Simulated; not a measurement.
# TiOF₂: ⁴⁹Ti NMR of the central transition

Cell: a computed structure from the Materials Project (it need not be an observed phase), atoms as given.

```cif
data_TiOF2
_symmetry_space_group_name_H-M 'P2_1'
_symmetry_Int_Tables_number 4
_cell_length_a 5.2273
_cell_length_b 8.9359
_cell_length_c 5.7040
_cell_angle_alpha 90.000
_cell_angle_beta 91.989
_cell_angle_gamma 90.000
loop_
_atom_site_label
_atom_site_type_symbol
_atom_site_symmetry_multiplicity
_atom_site_Wyckoff_symbol
_atom_site_fract_x
_atom_site_fract_y
_atom_site_fract_z
Ti1 Ti 2 a 0.1190 0.4676 0.9801
Ti2 Ti 2 a 0.4559 0.1900 0.7069
O5 O 2 a 0.7004 0.1332 0.9206
O6 O 2 a 0.3149 0.3688 0.7723
F9 F 2 a 0.1969 0.0545 0.7286
F10 F 2 a 0.8282 0.4948 0.8076
F11 F 2 a 0.8706 0.8309 0.7902
F12 F 2 a 0.6072 0.1907 0.4319
```

One atom of each set is listed.

Method: Kohn–Sham DFT, r2SCAN, plane waves and PAW, scalar-relativistic, 500 eV cutoff, Γ-centred 5×3×4 k-points, Fermi–Dirac smearing 0.02 eV.

⁴⁹Ti has I = 7/2 and Q = 247.0 mb (Pyykkö 2018); at 18.8 T its Larmor frequency is ν₀ = 45.2 MHz. Only the quadrupole interaction is simulated: positions count from each site's isotropic chemical shift, and shift anisotropy, dipolar and J coupling are left out.

Task: What does the ⁴⁹Ti spectrum (static powder) show for each site?

Result: 

| site | first shell | C_Q (MHz) | η | P_Q (MHz) | δ_QIS (ppm) | breadth (kHz) |
| --- | --- | --- | --- | --- | --- | --- |
| Ti1 | 2 F at 1.79–1.80 Å, 2 O at 1.82–1.83 Å; also 1 F at 2.51 Å | 23.6 | 0.94 | 26.8 | -898 | 304 |
| Ti2 | 2 F at 1.78–1.82 Å, 2 O at 1.80–1.81 Å | 20.2 | 0.95 | 23.0 | -661 | 224 |

δ_QIS = −(ν_Q²/30ν₀²)[I(I+1) − 3/4](1 + η²/3) × 10⁶ ppm with ν_Q = 3|C_Q|/[2I(2I−1)]; it falls as 1/B₀² in ppm, and the breadth as 1/B₀ in kHz.

The largest force is 0.6 eV/Å, so the atoms aren't at the calculated equilibrium and relaxing them would move these values.

Time and hardware: the run behind this (16 atoms in its input) took 2.5 min (wall time) on one thread of Arm Neoverse V2. The command was `dft run input.yaml --threads 1 --pin off --max-ram 2560MiB --backend cpu --events-out ev --progress --plain --runs-dir out`. The host was shared, so the time is rough. The program was a development build.
